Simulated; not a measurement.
**CdPt: what symmetry allows forces and stress to be**

```xyz
2
Lattice="2.9815 0.0000 0.0000 0.0000 2.9815 0.0000 0.0000 0.0000 3.4948" Properties=species:S:1:pos:R:3 pbc="T T T"
Cd    0.0000    0.0000    0.1363
Pt    1.4907    1.4907    1.6111
```

The calculation used an electronic-structure code, DFT PBE, scalar-relativistic, plane waves, PAW.

Plane waves to 420 eV, a k mesh through Γ of 12×12×10 on the computed 2-atom cell and Gaussian smearing (0.10 eV); no spin polarisation.

This distorted cell has space group P4mm, with 8 operations.

Task: Without a calculation: in which directions can each atom feel a force?

Result: A force must be left unchanged by every operation that keeps its atom in place, so it lies in the space that those operations leave fixed. Atoms that the group maps onto each other feel forces of one size.
| atom | site symmetry | operations at the site | equivalent to atom | allowed force (Cartesian) |
| --- | --- | --- | --- | --- |
| Cd1 | 4mm | 8 | 1 | along (0.00, 0.00, 1.00) |
| Pt2 | 4mm | 8 | 2 | along (0.00, 0.00, 1.00) |

That leaves 2 independent force components of 6, tied by 1 condition that the forces sum to zero, so 1 remains. A relaxation in this cell that keeps the symmetry moves the atoms in these directions alone.

Task: And the stress tensor?

Result: It must be invariant under the point group, which leaves 2 independent components: yz, xz, xy vanish; xx = yy.

Task: Do the computed values obey this?

Result: Yes. Forces (eV/Å):
```
Cd1  0.000  0.000 -3.374
Pt2  0.000  0.000  3.374
```

Stress (GPa, compression positive, xx yy zz yz xz xy): 32.25 32.25 32.47 0.00 0.00 0.00. The program imposes the same operations on density, forces and stress, so this confirms the analysis and is no independent test of the calculation.

Spin–orbit coupling is left out, which can shift energies with elements as heavy as these.

The PBE single point behind this (2 atoms in its input) took 20 s of wall time on one thread (processor not recorded). Launch command: `dft run input.yaml --threads 1 --pin off --max-ram 1331MiB --backend cpu --events-out ev --progress --plain --runs-dir out`. The program was a development build.
